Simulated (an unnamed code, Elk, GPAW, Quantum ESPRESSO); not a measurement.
# One calculation of AlPt, 4 ways

```
CELL_PARAMETERS angstrom
3.09155 0.00000 0.00000
0.00000 3.09155 0.00000
0.00000 0.00000 3.09155
ATOMIC_POSITIONS crystal
Pt 0.50000 0.50000 0.50000
Al 0.00000 0.00000 0.00000
```

Measurements of this composition are mostly on another form, of space group No. 198.

Alike in all runs: task equation of state; functional LDA; k mesh 9 × 9 × 9; occupations fermi-dirac, width 0.05 eV; no spin polarisation; no spin-orbit coupling. LDA stands for any of its common fits.

| program and potentials | plane-wave cutoff (eV) | notes | equilibrium volume (Å³/atom) | bulk modulus (GPa) |
| --- | --- | --- | --- | --- |
| Elk, all-electron APW+lo, large basis | - | - | 14.04 | 213.3 |
| Quantum ESPRESSO, GBRV 1.5 LDA | 612 | - | 14.03 | 214.1 |
| GPAW, the program's PAW data sets (release 1.2.1) made for this functional | 600 | - | 14.06 | 212.2 |
| unnamed code, all-electron LAPW, scalar-relativistic | - | - | 14.03 | 213.3 |

The equilibrium volume spans 14.03 (Quantum ESPRESSO, GBRV 1.5 LDA) to 14.06 Å³/atom (GPAW, the program's PAW data sets (release 1.2.1) made for this functional), with all-electron results at 14.03 to 14.04. The bulk modulus spans 212.2 (GPAW, the program's PAW data sets (release 1.2.1) made for this functional) to 214.1 GPa (Quantum ESPRESSO, GBRV 1.5 LDA), with all-electron results at 213.3. For a metal such a mesh isn't converged, which the comparison doesn't need.

Differences between rows come from potentials, basis sets and numerical settings, since the functional is the same but for its coding. Runs on potential files found faulty are left out.

Wall times with 2 atoms in the input: LDA equation of state in the unnamed code, 69 s on one thread. Each time covers all that its run computed. The hosts were shared with other jobs. The unnamed code was a development build. Quantum ESPRESSO was version 7.5.
